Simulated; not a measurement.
# What moves the field gradients of Ba2CdTe3?

Cell of run 1: a measured structure from the Crystallography Open Database (COD), taken as it stands.

Space group Pnma (No. 62); a = 9.8405, b = 4.7502, c = 19.1008 Å.

| site | Wyckoff | site symmetry | x | y | z |
| --- | --- | --- | --- | --- | --- |
| Ba1 | 4c | .m. | 0.0732 | 0.2500 | 0.7865 |
| Ba5 | 4c | .m. | 0.2460 | 0.2500 | 0.0387 |
| Cd | 4c | .m. | 0.1300 | 0.2500 | 0.3647 |
| Te13 | 4c | .m. | 0.0115 | 0.2500 | 0.5969 |
| Te17 | 4c | .m. | 0.1933 | 0.2500 | 0.2211 |
| Te21 | 4c | .m. | 0.3866 | 0.2500 | 0.4286 |

One atom of each set is listed.

Relaxed positions (PBE, cell held):

Ba1 (0.0720, 0.2500, 0.7862)
Ba5 (0.2467, 0.2500, 0.0374)
Cd (0.1310, 0.2500, 0.3641)
Te13 (0.0132, 0.2500, 0.5965)
Te17 (0.1952, 0.2500, 0.2195)
Te21 (0.3896, 0.2500, 0.4286)

All runs are DFT with the program (plane waves and PAW, scalar-relativistic unless spin–orbit coupling is named, Γ-centred meshes, Fermi–Dirac smearing where given) in this cell.

Run 1: PBE, atoms as given; 420 eV, 3×6×2 k-points, smearing 0.02 eV.
Run 2: PBE, atoms relaxed; 420 eV, 3×6×2 k-points, smearing 0.02 eV.
Run 3: r2SCAN, at the relaxed atoms; 500 eV, 3×6×2 k-points, smearing 0.02 eV.

(1) What does each run give, and what moves the gradients most?

## Answers

(1) 

```
run  Ba1 V_zz (η)  Te13 V_zz (η)  Te17 V_zz (η)  Te21 V_zz (η)
  1  -3.37 (0.77)   -23.8 (0.96)    22.0 (0.05)    21.3 (0.05)
  2  -3.30 (0.88)   -24.3 (0.88)    23.0 (0.05)    22.2 (0.04)
  3  -3.39 (0.98)   -23.7 (0.86)    22.1 (0.09)    21.3 (0.01)
```

V_zz in 10²¹ V/m²; 4 of the 6 sets of like atoms are followed. Against run 1, the gradient tensors on these sites move by at most 1.01 in run 2 (Te13), 1.33 in run 3 (Te13). Taken one at a time, the positions of the atoms (as given or relaxed) move the tensors on these sites by up to 1.01 (largest principal value of the change, on Te13), the functional (r2SCAN with its higher cutoff) by 0.91 (Te17).

Without spin–orbit coupling the gradients at and beside Te can be off by some per cent, at some sites by more.

Cost: 3 timed runs behind this (inputs of 24 atoms) took 86 s to 3.1 min of wall time each, on 4 threads of Arm Neoverse V2. Launch command: `dft run input.yaml --threads 4 --pin off --max-ram 8192MiB --backend cpu --events-out ev --progress --plain --runs-dir out`. The hosts were shared, so the times are rough. The program was a development build.
